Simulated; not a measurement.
# AsP: convergence with k mesh

AsP:

```
As P
1.0
     1.84263    1.06384    3.32627
    -1.84263    1.06384    3.32627
     0.00000   -2.12769    3.32627
As P
1 1
Direct
  0.77926 0.77912 0.76788
  0.22736 0.22317 0.23744
```

The cell comes from a database or a generator and needn't be the stable form of this composition.

The cell isn't the ideal one: atoms moved at random, drawn with an rms of 0.05 Å.

| Item | Value |
| --- | --- |
| Program | unnamed code |
| Task | convergence study |
| Functional | PBE |
| Potentials or basis | built-in PAW |
| Cutoff | 420 eV (not typed: the program's choice for these potentials) |
| k mesh | 3 × 3 × 3 |
| Occupations | fermi-dirac, width 0.1 eV |
| Spin | no spin polarisation |

These are the settings of the first run; the series varies k mesh, with any setting tied to it.

Hardware: 2 threads of Intel(R) Xeon(R) Processor @ 2.50GHz (Skylake/Cascade Lake), with other jobs on the host.

```
      k mesh  energy less the tightest run, at zero smearing (meV/atom)  pressure (GPa)  largest force (eV/Å)  SCF cycles  CPU time (s)  peak memory (GiB)
   3 × 3 × 3                                                     -55.92            1.57                 0.456           6           1.9                0.3
   4 × 4 × 4                                                     -38.12            0.18                 0.329           7           3.9               0.33
   5 × 5 × 5                                                     -27.33           -0.11                 0.222           7           6.5               0.35
   6 × 6 × 6                                                     -17.96           -0.05                 0.221           7            11               0.39
   8 × 8 × 8                                                      -6.24           -0.05                 0.231           7            24               0.47
10 × 10 × 10                                                      -2.47           -0.01                 0.243           7            47                0.6
12 × 12 × 12                                                      -0.79           -0.01                 0.244           7            85               0.81
14 × 14 × 14                                                       0.00            0.00                 0.240           7           130                1.1
```

Against the tightest run, the energy stays within 1 meV/atom from 12 × 12 × 12 on; the pressure stays within 0.1 GPa from 6 × 6 × 6 on; the largest force stays within 0.005 eV/Å from 10 × 10 × 10 on. Meshes of other sizes hit other points, so gaps and Fermi surfaces needn't settle smoothly. The tightest run that finished is the yardstick and may itself not be fully converged.
